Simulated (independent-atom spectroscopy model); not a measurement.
**Photoelectron survey of Nb₃Al₂N**

Material: Nb₃Al₂N, density 6.534 g/cm³ (from a DFT-relaxed cell). Simulated survey. Each area is atoms × Dirac-Hartree-Slater cross section × dipole angular factor (unpolarised light) × TPP-2M mean free path, with flat transmission and tabulated elemental binding energies, so there are no chemical shifts. The TPP-2M gap parameter is set to 0, which shortens the paths if the solid is an insulator. At this photon energy non-dipole terms are ignored and TPP-2M is extrapolated. Listed are full shells bound by more than 14 eV, with kinetic energy above 150 eV and area above 1 % of the strongest (a doublet is listed only if both partners pass the cuts on binding and kinetic energy, and then whole if its stronger partner passes 1 %); Auger lines and the 2s levels of N, O and F are left out, and shallow levels are bands in real solids.

Conditions: photon energy 5414.7 eV, 54.7° between source and analyser.

Peaks as binding energy (eV) (assignment, relative intensity): 30.8 (Nb 4p3/2, 3.0), 32.6 (Nb 4p1/2, 1.7), 56.4 (Nb 4s, 2.9), 117.8 (Al 2s, 1.6), 202.3 (Nb 3d5/2, 4.7), 205.0 (Nb 3d3/2, 3.3), 360.6 (Nb 3p3/2, 20.9), 376.1 (Nb 3p1/2, 11.5), 401.6 (N 1s, 1.1), 466.6 (Nb 3s, 16.0), 1559.0 (Al 1s, 20.8), 2371.0 (Nb 2p3/2, 100.0), 2465.0 (Nb 2p1/2, 53.9), 2698.0 (Nb 2s, 53.0).

Q: How do the shares of the listed intensity compare with the atomic fractions?

A: Nb: 92.0 % of the intensity, 50.0 % of the atoms; Al: 7.6 % of the intensity, 33.3 % of the atoms; N: 0.4 % of the intensity, 16.7 % of the atoms. Subshell cross sections and mean free paths differ from peak to peak.
